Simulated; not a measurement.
# ZrCoF6: which magnetic order is lowest?

```
CELL_PARAMETERS angstrom
5.46600 3.15580 9.32133
-2.73300 1.57790 4.66067
0.00000 -3.15580 4.66067
ATOMIC_POSITIONS crystal
Zr 0.25000 0.50000 0.50000
Co 0.00000 0.00000 0.00000
F 0.08400 0.33300 0.75100
F 0.37550 0.16800 0.33300
F 0.16650 0.75100 0.16800
F 0.41600 0.66700 0.24900
F 0.12450 0.83200 0.66700
F 0.33350 0.24900 0.83200
Zr 0.75000 0.50000 0.50000
Co 0.50000 0.00000 0.00000
F 0.58400 0.33300 0.75100
F 0.87550 0.16800 0.33300
F 0.66650 0.75100 0.16800
F 0.91600 0.66700 0.24900
F 0.62450 0.83200 0.66700
F 0.83350 0.24900 0.83200
```

All energies were calculated with an electronic-structure code (r2SCAN; 500 eV; 3×5×5 Γ-centred mesh; fermi-dirac occupations of width 0.050 eV). The atoms are fixed and numbered as listed; spin is collinear, without spin-orbit coupling.

Different starts of the self-consistent cycle ended in different solutions. Their moments in μB:

| state | Co2 | Co10 | other atoms together | size of the net moment a cell |
| --- | --- | --- | --- | --- |
| A | 2.63 | 2.63 | 0.38 | 6.00 |
| B | 2.63 | -2.63 | 0.00 | 0.00 |
| C | 0.00 | 0.00 | 0.00 | 0.00 |

Site moments are taken in small spheres that don't touch (radius about 0.4 of the atom's shortest bond), so those of the magnetic atoms read low, and they needn't add up to the net moment. State C was run without spin polarisation.

Problem. Rank the states by energy at zero smearing.

Solution. State B (antiparallel, compensated) comes first by a margin too small to trust; A (parallel moments) lies 0.2 meV above it, C (without moments) lies 260 meV above it, all counted an atom of the cell. The two lowest differ by only 1.9 meV for each atom with a column above, which mesh or functional could overturn.

Problem. Which states have a gap on the mesh, and what pressure does each exert on this cell?

Solution. A: gap 1.79 eV, 1.2 GPa; B: gap 1.89 eV, 1.1 GPa; C: no gap, -2.3 GPa (positive in compression). Moments take up room: without them the pressure is lower, so that state wants a smaller cell.

Problem. How much does the cell gain by forming moments?

Solution. 260 meV an atom of the cell, or 2081 meV for each Co atom, against state C, which has none. A run without spin would miss this and give wrong energies and forces. That state isn't the paramagnet, which keeps its moments, so this is no ordering energy.

The cell is that of a Crystallography Open Database entry, unchanged but doubled along one cell vector so that moments can oppose.

Caveats: only orders that fit this cell and collinear spins were tried, so the true order may need a larger cell or canted moments; atoms and cell are not relaxed, and each state would relax in its own way; semilocal functionals without U often misplace the states of 3d oxides, halides and chalcogenides; the k mesh is coarse, so differences of a few meV are uncertain where a state is a metal; one start a pattern, so a lower state of the same pattern may exist; the nearest magnetic atoms form triangles, which frustrates antiparallel coupling, so the true order may be non-collinear or need another cell.
